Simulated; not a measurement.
# MnO: the effect of functional

MnO:

```
CELL_PARAMETERS angstrom
0.00000 2.26752 2.26752
2.26752 0.00000 2.26752
2.26752 2.26752 0.00000
ATOMIC_POSITIONS crystal
Mn 0.00000 0.00000 0.00000
O 0.50000 0.50000 0.50000
```

The cell is a database's computed one.

The cell isn't the ideal one: volume scaled by 1.06.

Alike in all runs:

| Property | Result |
| --- | --- |
| Program | unnamed code |
| Task | single point |
| Potentials or basis | all-electron LAPW, scalar-relativistic |
| Basis error allowed | 0.001 eV/atom |
| k mesh | 10 × 10 × 10 |
| Occupations | fermi-dirac, width 0.05 eV |
| Spin | collinear spin, ferromagnetic start |
| Starting moments | [4.0, 0.0] μB |

```csv
functional,cutoff,pressure (GPa),moment (μB)
LDA,310 eV (chosen from the basis error),-19.7,4.79
PBEsol,310 eV (chosen from the basis error),?,?
r2SCAN,311 eV (chosen from the basis error),-8.5,5.00
```

Problem. What does the run with functional PBEsol give?

Solution. Pressure -12.7 GPa; moment 4.86 μB.

Caveats: a cell with one magnetic atom can't hold antiferromagnetic order, which such compounds often take.

Wall times with 2 atoms in the input: LDA single point, 8.3 s; PBEsol single point, 8.3 s; r2SCAN single point, 15 s. They ran on 2 threads of Intel Xeon at 2.6 GHz (Ice Lake). The times give a sense of scale, and aren't a controlled comparison. The hosts were shared, so the times are rough. The program was a development build.
